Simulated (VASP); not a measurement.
Runs of VASP 6.6.1 on InTe. Symmetry: Fm-3m, No. 225, cubic system. The conventional cell has a = 6.160 Å, b = 6.160 Å, c = 6.160 Å, α = 90.00°, β = 90.00°, γ = 90.00°. Around Te (site symmetry m-3m) lie 6 In at 3.08 Å. In (site symmetry m-3m) is surrounded by 6 Te at 3.08 Å. 

```tsv
task	level	cell	cutoff (eV)	smearing	gap on the mesh (eV)	pressure (GPa)	relaxed volume (Å³/atom)
relaxation of cell and atoms	PBEsol+D3(BJ)	relaxed	600	fermi-dirac 0.05 eV	none	0.0	28.08
relaxation of cell and atoms	PBE+MBD	relaxed	600	fermi-dirac 0.05 eV	none	0.0	29.85
relaxation of cell and atoms	PBE+D3(BJ)	relaxed	600	fermi-dirac 0.05 eV	none	0.0	(b)
relaxation of cell and atoms	PBEsol+D3	relaxed	600	fermi-dirac 0.05 eV	none	0.0	(a)
relaxation of cell and atoms	PBE+TS	relaxed	600	fermi-dirac 0.05 eV	none	0.0	30.04
relaxation of cell and atoms	PBE+D4	relaxed	600	fermi-dirac 0.05 eV	none	0.0	29.67
relaxation of cell and atoms	PBE+rVV10	relaxed	600	fermi-dirac 0.05 eV	none	0.0	30.48
single point	PBE	as given	520	gaussian 0.028 eV	none	3.0	-
```

Alike in all rows: potentials or basis VASP PAW PBE potentials, release 64 (Te, In_d); no spin polarisation; k mesh 8 × 8 × 8.

Problem. Fill in the values left out.

Solution. (a) 28.80; (b) 29.70.

Caveats: pairwise dispersion overbinds metals, which lowers pressure and volume (some runs); the PAW data sets were made with another functional, which shifts forces and pressure a little (some runs); atom-pairwise D2, TS and ULG terms overbind metals (some runs).

A k mesh can miss the band edges, and the runs leave out spin-orbit coupling on In, Te.

A gap of «none» marks a metal or a gap under the smearing width.

Run times: 8 timed runs behind this (inputs of 2 atoms) needed 17 s to 4 min of wall time each (median 1.8 min), on one MPI rank of Intel Xeon Platinum 8488C (Sapphire Rapids). Of these: PBE single point, 17 s; PBE+D4 cell relaxation, 49 s; PBE+D3(BJ) cell relaxation, 52 s; PBEsol+D3 cell relaxation, 2 min; PBEsol+D3(BJ) cell relaxation, 2.7 min. Launch command: `mpirun -np 1 vasp_std > vasp.out`. Each time covers all that its run computed. The hosts were shared with other jobs.
